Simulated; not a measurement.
# Field gradients at the nuclei in TiO

The cell is a COD entry whose atoms were relaxed with PBE, the cell held.

Space group C2/m (No. 12); a = 9.3400, b = 4.1420, c = 5.8550 Å, β = 107.53°.

```
site  Wyckoff  site symmetry       x       y       z
 Ti1       2c            2/m  0.0000  0.0000  0.5000
 Ti2       4i              m  0.3384  0.0000  0.1740
 Ti4       4i              m  0.3514  0.0000  0.6751
  O6       4i              m  0.1716  0.0000  0.3445
  O8       4i              m  0.1730  0.0000  0.8313
 O10       2b            2/m  0.5000  0.0000  0.0000
```

One atom of each set is listed; the run and its k-mesh use a cell of 10 atoms with edges of 5.11, 5.11, 5.85 Å.

Method: Kohn–Sham DFT, r2SCAN, plane waves and PAW, scalar-relativistic, collinear spin, 500 eV cutoff, Γ-centred 10×10×7 k-points, Fermi–Dirac smearing 0.05 eV. Start moments as typed (μB): 2 on each Ti, none on the rest.

V_zz is the principal component of the electric field gradient with the largest magnitude, η = (V_xx − V_yy)/V_zz and C_Q = eQV_zz/h. ν_Q = 3|C_Q|/[2I(2I − 1)].

⁴⁹Ti: I = 7/2, Q = 247.0 mb; 17O: I = 5/2, Q = -25.58 mb. Q values from Pyykkö, Mol. Phys. 116, 1328 (2018).

(1) What field gradients does the calculation give at each kind of site?

## Answers

(1) 

```csv
site,atoms,first shell,C_Q (MHz),η,ν_Q (MHz)
Ti1,1,4 O at 2.07–2.12 Å,-41.6,0.44,2.97
Ti2,2,5 O at 2.06–2.13 Å,-15.2,0.11,1.08
Ti4,2,5 O at 1.99–2.15 Å,-22.1,0.28,1.58
O6,2,5 Ti at 2.07–2.15 Å,-0.862,0.42,0.129
O8,2,5 Ti at 2.07–2.13 Å,-0.537,0.21,0.081
O10,1,4 Ti at 1.99–2.06 Å,1.76,0.42,0.263
```

The largest force is 0.3 eV/Å, so the atoms aren't at the calculated equilibrium and relaxing them would move these values. The program didn't check the stability of this electronic state in full, so a lower one may lie near. The run finds no gap above 0.1 eV (a metal, or nearly one), so the gradients can move by 10 % or more with the k-mesh. Semilocal functionals can leave a metal where correlation in the d or f shell opens a gap in the real compound, and that would change the values at and beside Ti. The start moments die out, and the run ends without spin.

Hardware: 4 threads of Intel Xeon 6975P-C (Granite Rapids) (x86_64; 16 cores open to the job, memory cap 8.0 GiB, no GPU), a shared host with a load of 0.5 a core. Wall time 1.9 min, CPU time 7 min, peak memory 2.4 GiB.
